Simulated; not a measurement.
This script for an equation of state with a fit of Ni3Sb, space group Fm-3m with the Python package of the program (0.2.0) holds a mistake.

`ni3sb.py`:
```python
from dataclasses import dataclass

import dft as az
import numpy as np
from pymatgen.analysis.eos import EOS


@dataclass
class RunConfig:
    dispersion: str = "d3bj"
    width_ev: float = 0.1
    kmesh: tuple[int, ...] = (7, 7, 7)


settings = RunConfig()

vectors0 = np.array([
    [0.0, 2.932053, 2.932053],
    [2.932053, 0.0, 2.932053],
    [2.932053, 2.932053, 0.0],
])
sites = [
    ("Ni", [0.5, 0.5, 0.5], 1.5),
    ("Ni", [0.25, 0.25, 0.25], 1.5),
    ("Ni", [0.75, 0.75, 0.75], 1.5),
    ("Sb", [0.0, 0.0, 0.0], 0.0),
]


def make_crystal(cell):
    crystal = az.Crystal(lattice=az.Lattice.of(cell))
    for symbol, position, moment in sites:
        crystal = crystal.atom(symbol, position, moment=moment or None)
    return crystal


def main() -> None:
    volumes, energies, pressures = [], [], []
    for scale in np.linspace(0.92, 1.08, 7):
        cell = vectors0 * scale
        setup = (
            make_crystal(cell).calculation().scf(max_iterations=60)
            .functional(az.Functional.PBESOL, dispersion=settings.dispersion)
            .basis(34 * az.Ry)
            .occupations(az.OccupationsMethod.FERMI_DIRAC, width=settings.width_ev)
            .spin("collinear")
            .kpoints(*settings.kmesh)
            .stress()
        )
        r = setup.run(threads=1, backend="cpu").report
        volumes.append(abs(np.linalg.det(cell)) / len(sites))
        energies.append(r["free_energy_ev"] / len(sites))
        pressures.append(np.trace(r["stress_gpa"]) / 3)
        print(f"V = {volumes[-1]:8.4f} A^3/atom  F = {energies[-1]:.5f} eV/atom  P = {pressures[-1]:8.3f} GPa")

    for form in ["murnaghan", "pourier_tarantola"]:
        fit = EOS(eos_name=form).fit(volumes, energies)
        print(f"{form:18s} V0 {fit.v0:8.4f} A^3/atom  B0 {fit.b0_GPa:7.1f} GPa  B1 {fit.b1:5.2f}")


if __name__ == "__main__":
    main()
```

`python ni3sb.py` gives:
```text
RunWarning: the starting moments were not kept: the SCF closed with an absolute magnetisation of 3.0e-6 μB, where they sum to 4.5 μB in size (3 sites). That is at most 0.1 of that sum. Measured as dr2_m measures the in/out step, that magnetisation stands [...]
V =   9.8141 A^3/atom  F = -5955.99502 eV/atom  P =   72.056 GPa
V =  10.6924 A^3/atom  F = -5956.27965 eV/atom  P =   34.497 GPa
V =  11.6217 A^3/atom  F = -5956.40039 eV/atom  P =    9.078 GPa
V =  12.6033 A^3/atom  F = -5956.40092 eV/atom  P =   -7.479 GPa
V =  13.6387 A^3/atom  F = -5956.31736 eV/atom  P =  -17.355 GPa
V =  14.7293 A^3/atom  F = -5956.17625 eV/atom  P =  -24.044 GPa
RunWarning: dispersion: an atom stands within reach of a switch of its C6 between two reference coordination numbers of its element: through that C6 alone, e_disp changes by 0.025 eV or more while the distances to its neighbours run over a stretch of 0.05 Å [...]
V =  15.8766 A^3/atom  F = -5955.98512 eV/atom  P =  -28.574 GPa
murnaghan          V0  12.1081 A^3/atom  B0   195.5 GPa  B1  5.13
pourier_tarantola  V0  12.1265 A^3/atom  B0   207.0 GPa  B1  4.75
```
(Warnings from the package without file and line, shortened, repeats left out.)

The script ran to its end, but the result can't be trusted. Why?

The fault: the volume factor multiplies the lattice vectors without its cube root. The cap on steps that the faulty run carried goes too. Mended:

```diff
--- before
+++ after
@@ -39,5 +39,5 @@
     for scale in np.linspace(0.92, 1.08, 7):
-        cell = vectors0 * scale
+        cell = vectors0 * scale ** (1 / 3)
         setup = (
-            make_crystal(cell).calculation().scf(max_iterations=60)
+            make_crystal(cell).calculation()
             .functional(az.Functional.PBESOL, dispersion=settings.dispersion)
```

The mended script runs so:

`python ni3sb.py` gives:
```text
RunWarning: the starting moments were not kept: the SCF closed with an absolute magnetisation of 4.7e-7 μB, where they sum to 4.5 μB in size (3 sites). That is at most 0.1 of that sum. Measured as dr2_m measures the in/out step, that magnetisation stands [...]
V =  11.5951 A^3/atom  F = -5956.39883 eV/atom  P =    9.655 GPa
V =  11.9312 A^3/atom  F = -5956.41181 eV/atom  P =    2.914 GPa
V =  12.2672 A^3/atom  F = -5956.41180 eV/atom  P =   -2.751 GPa
V =  12.6033 A^3/atom  F = -5956.40092 eV/atom  P =   -7.479 GPa
V =  12.9394 A^3/atom  F = -5956.38100 eV/atom  P =  -11.385 GPa
V =  13.2755 A^3/atom  F = -5956.35367 eV/atom  P =  -14.577 GPa
V =  13.6116 A^3/atom  F = -5956.32028 eV/atom  P =  -17.168 GPa
murnaghan          V0  12.0939 A^3/atom  B0   204.4 GPa  B1  6.04
pourier_tarantola  V0  12.0967 A^3/atom  B0   203.9 GPa  B1  5.36
```
(Warnings from the package without file and line, shortened, repeats left out.)

Total energies depend on the potentials; only differences at equal settings carry meaning. The SCF didn't keep the moments it started from (some shrank, vanished or turned); what is printed is the state reached. Dispersion corrections can be off by several per cent in the lattices of metals, and by several GPa in the pressure at a fixed cell. The mesh is modest for a metal, so energies can be off by several to tens of meV an atom and pressures by half a GPa or more; differences at equal mesh fare better. Pressure is positive in compression. At these settings the cell as given stands under about -7 GPa, so it isn't at this functional's equilibrium volume. This cell is a computed structure, which may not be the phase found in nature. Wall time of the script: 74 s on 1 thread of Arm Neoverse V2 (shared host), peak memory 0.6 GiB.
